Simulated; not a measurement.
Runs of the program on NiSe (Sederholmite). The structure is hexagonal, space group P6_3/mmc (No. 194). The conventional cell has a = 3.661 Å, b = 3.661 Å, c = 5.356 Å, α = 90.00°, β = 90.00°, γ = 120.00°. Around Se (site symmetry -6m2) lie 6 Ni at 2.50 Å. Ni (site symmetry -3m) is surrounded by 6 Se at 2.50 Å and 2 Ni at 2.68 Å.

```tsv
task	level	U	cell	cutoff (eV)	points for each segment of the path	hubbard projectors	double counting	gap on the mesh (eV)	pressure (GPa)	moment (μB)
relaxation of cell and atoms	BLYP+D3(BJ)	-	relaxed	420	-	-	-	none	0.0	0.00
band structure	RPBE	-	as given	420	14	-	-	none	3.1	0.00
band structure	PBEsol	-	as given	420	14	-	-	none	(a)	0.00
band structure	LDA+U	Ni d U = 5.3 eV	as given	420	14	ortho-atomic (the default)	fll (the default)	none	-2.9	0.00
density of states	r2SCAN	-	as given	500	-	-	-	0.09	(b)	0.00
```

Alike in all rows: potentials or basis built-in PAW; spin collinear, ferromagnetic start; k mesh 8 × 8 × 5; smearing fermi-dirac 0.05 eV.

Question: Estimate the missing entries.

Answer: (a) -6.3; (b) 3.7.

Caveats: the PAW data sets come from PBE, with cores solved anew for the run's functional, which leaves a small shift of forces and pressure; the starting moments weren't kept; the magnetic or orbital state may not be the lowest (some runs); the plane-wave basis is chosen anew once the cell has moved, so the energies of steps on either side of that aren't comparable (some runs); pairwise dispersion overbinds metals, which lowers pressure and volume (some runs); odd divisions of the mesh miss points on the zone boundary, where band edges often lie, so the gap on the mesh can be too wide (some runs).

A k mesh can miss the band edges, and the runs leave out spin-orbit coupling on Se.

A gap of «none» marks a metal or a gap under the smearing width.

Runs at the PBE level aren't shown here.

Run times: 5 timed runs behind this (inputs of 4 atoms) took 14 s to 2.7 min of wall time each (median 25 s), on 2 threads of Arm Neoverse V1 or Arm Neoverse V2. Of these: RPBE band structure, 14 s; PBEsol band structure, 16 s; BLYP+D3(BJ) cell relaxation, 25 s; LDA+U band structure, 2.7 min. Launch command: `dft run input.yaml --threads 2 --pin off --max-ram 5120MiB --backend cpu --events-out ev --progress --plain --runs-dir out`. Each time covers all that its run computed. The hosts were shared, and the program was a development build.
